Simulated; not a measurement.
# BiBrO: biaxial strain in the a-b plane

One table from this session's results is given with a row withheld; the runs are named, their logs left out.

Method: DFT r2SCAN, scalar-relativistic, plane waves, PAW.

2 further runs of the same task are left out: 2 set aside as unsound or not needed.

## The system as given

The structure is tetragonal, space group P4/nmm (No. 129). Conventional cell: a = 3.926 Å, b = 3.926 Å, c = 8.526 Å, α = 90.00°, β = 90.00°, γ = 90.00°. Bi (site symmetry 4mm) has 4 O at 2.33 Å and 4 Br at 3.19 Å in its first shell of neighbours. Around Br (site symmetry 4mm) lie 4 Bi at 3.19 Å. O (site symmetry -4m2) has 4 Bi at 2.33 Å in its first shell of neighbours.

Structure file:

```cif
data_structure
_symmetry_space_group_name_H-M 'P 1'
_symmetry_Int_Tables_number 1
_cell_length_a 3.9257
_cell_length_b 3.9257
_cell_length_c 8.5261
_cell_angle_alpha 90.000
_cell_angle_beta 90.000
_cell_angle_gamma 90.000
_cell_volume 131.40
loop_
_atom_site_label
_atom_site_type_symbol
_atom_site_fract_x
_atom_site_fract_y
_atom_site_fract_z
_atom_site_occupancy
Bi1 Bi 0.00000 0.50000 0.14623 1
Bi2 Bi 0.50000 0.00000 0.85377 1
Br1 Br 0.00000 0.50000 0.66828 1
Br2 Br 0.50000 0.00000 0.33172 1
O1 O 0.00000 0.00000 0.00000 1
O2 O 0.50000 0.50000 0.00000 1
```

It is the result of an earlier relaxation at this level (volume 21.90 Å³/atom; gap on the mesh: 2.67 eV).

The unstrained cell was computed beforehand with the same settings: E(σ→0) = -31547.2483 eV for 6 atoms, gap 2.63 eV over the zone.

Set-up of the first run:

input.yaml reads:

```yaml
crystal:
  lattice:
    - [3.8472251166, 0.0, 0.0]
    - [0.0, 3.8472251166, 0.0]
    - [0.0, 0.0, 8.6284200958]
  atoms:
    - { symbol: Bi, position: [0.0, 0.5, 0.1462333572] }
    - { symbol: Bi, position: [0.5, 0.0, 0.8537666428] }
    - { symbol: Br, position: [0.0, 0.5, 0.6682767754] }
    - { symbol: Br, position: [0.5, 0.0, 0.3317232246] }
    - { symbol: O, position: [0.0, 0.0, 0.0] }
    - { symbol: O, position: [0.5, 0.5, 0.0] }
basis:
  ecutwfc: 500
kpoints:
  mp_grid: { grid: [6, 6, 4] }
hamiltonian:
  xc: r2scan
scf:
  occupations: { method: gaussian, width: 0.02 }
output:
  forces: true
  stress: true
  eigenvalues: true
relax:
  adjacent_minimum: "off"
  f_tol: 0.008
  max_steps: 40
  cell: { stress_tol: 0.015, fix: [a, b, gamma] }
```

On the command line:

```
> dft run input.yaml --threads 1 --pin off --max-ram 2560MiB --backend cpu --events-out ev --progress --plain --runs-dir out
```

Among the steps run: Strain -2.0 %; Seeking the band edges at -2.0 %; Strain +2.0 %; The gap over the whole zone at +2.0 %; Strain -4.0 %; Band edges over the zone at -4.0 %; Strain +4.0 %; Band edges over the zone at +4.0 %; At -6.0 %; The gap over the whole zone at -6.0 %; The cell strained by +6.0 %; Seeking the band edges at +6.0 %.

One of the session's tables, all rows but one given; the rest of the session is left out.

It belongs to the step «Energy, stress and gap against strain». Lengths are those of the vectors of the cell that was run; stresses in GPa:

```
strain (%)  ΔE (meV/atom)  a (Å)  b (Å)  c (Å)
      -6.0           82.0  3.690  3.690  9.271
      -4.0              ?      ?      ?      ?
      -2.0            8.2  3.847  3.847  8.798
      +0.0            0.0  3.926  3.926  8.526
      +2.0            7.6  4.004  4.004  8.268
      +4.0           28.3  4.083  4.083  7.975
      +6.0           59.3  4.161  4.161  7.675
```

Estimate the missing values for strain (%) = -4.0.

Worked estimate for «ΔE (meV/atom)». A straight line through the neighbours (-6.0, 82.0) and (-2.0, 8.2) gives 82.0 + (8.2 − 82.0) × (-4.0 + 6.0) / (-2.0 + 6.0) = 45.1; a parabola fitted to 3 rows on both sides gives 35.5.

The run gave: ΔE (meV/atom): 34.8; a (Å): 3.769; b (Å): 3.769; c (Å): 9.042. In «ΔE (meV/atom)» the line misses by +10.3 and the parabola by +0.7.

ΔE is over the unstrained cell. Stress in GPa, positive in compression, on the Cartesian axes of the input.

Caveats from the session: Layers here are held mostly by dispersion, which this level lacks, so their spacing and the stiffness across them are unreliable there.

Run times: 15 timed runs behind this (inputs of 6 atoms) took 15 s to 2.8 min of wall time each (median 71 s), on one thread of various Arm Neoverse and Intel Xeon processors. Among them: r2SCAN single point, 15 s; r2SCAN cell relaxation (7 runs), 2.3 to 2.8 min each. This isn't a like-for-like benchmark. The hosts were shared, and the program was a development build.
